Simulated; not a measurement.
CsI

```
Cs I
1.0
     4.66521    0.00000    0.00000
     0.00000    4.66521    0.00000
     0.00000    0.00000    4.66521
Cs I
1 1
Cartesian
  0.0000 0.0000 0.0000
  2.3326 2.3326 2.3326
```

Atoms are numbered in the order listed.

The conventional cell has a = 4.665 Å, b = 4.665 Å, c = 4.665 Å, α = 90.00°, β = 90.00°, γ = 90.00°. Cs (atom 1) is surrounded by 8 I at 4.04 Å. I (atom 2) has 8 Cs at 4.04 Å as nearest neighbours.

Structure from Materials Project entry mp-1056920 (possibly hypothetical), not relaxed further.

No spin–orbit coupling, which matters for the heavy atoms here.

All numbers are computed: DFT, r2SCAN, all-electron LAPW, scalar-relativistic; DFT, r2SCAN, PAW with the program's default frozen-core files, scalar-relativistic.

For LAPW: a Γ-centred 7×7×7 k mesh, Fermi–Dirac smearing of 0.02 eV, basis error target 1 meV/atom, no spin polarisation. PAW takes a cutoff of 500 eV at this cell (files made with PBE, cores remade for this functional). The runs share mesh, smearing and spin set-up. Values come from LAPW unless marked.

| Item | Value |
| --- | --- |
| Pressure at this cell | -0.39 GPa |
| Band gap | 4.39 eV, indirect from M (0.5, 0.5, 0) to Γ |
| Smallest direct gap on the path | 4.48 eV |
| Löwdin charges (with 0.07 e of the cell spilling out of the atomic basis, so their sizes and signs hang on that basis) | Cs1 0.76, I2 -0.69 e |
| Bader charges (from the PAW run) | Cs1 +0.83, I2 -0.83 e |
| Volume per atom | 342.6 bohr³ |

Of two timed runs behind this (inputs of 2 atoms), the shorter took 13 s of wall time and the longer 18 s, on one thread (processor not recorded). The program was a development build.
